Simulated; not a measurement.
## Protactinium, body-centred tetragonal: convergence with the k-point mesh

Computed with an electronic-structure code, PBE, scalar-relativistic PAW, on the cell held at the measured volume (a = 3.943 Å, c = 3.209 Å (c/a = 0.814); spin not included). Errors count from a run at 420 eV on a Γ-centred 21×21×18 mesh with Fermi-Dirac smearing of 0.1 eV, extrapolated to zero width. Fixed here: cutoff 420 eV, Fermi-Dirac width 0.1 eV. The SCF starts from atomic densities corrected by a trained network.

```
  k-mesh  E(σ→0) error (meV/atom)  P (GPa)  SCF iterations
   3×3×3                   -102.9   -14.72               7
   5×5×4                    115.3     2.47               6
   6×6×6                    -95.9    -0.48               6
   8×8×7                     14.7    -0.94               6
 10×10×9                     -2.9    -0.36               6
13×13×12                      1.1    -0.56               6
18×18×16                     -0.6    -0.55               6
```

Problem. What does the run at 2×2×2 give (k-mesh)?

Solution. E(σ→0) error (meV/atom): -2729.6; P (GPa): -16.70; SCF iterations: 6.

Within 5 meV/atom of the last row: from 10×10×9 on.

Timing: 9 timed runs behind this took 0.75 to 46 s of wall time each (median 4.8 s), on one thread of Intel Xeon Platinum 8259CL (Skylake/Cascade Lake). Launch command: `dft run input.yaml --threads 1 --pin off --max-ram 3584MiB --backend cpu --events-out ev --progress --plain --runs-dir out`. The hosts were shared, and the program was a development build.
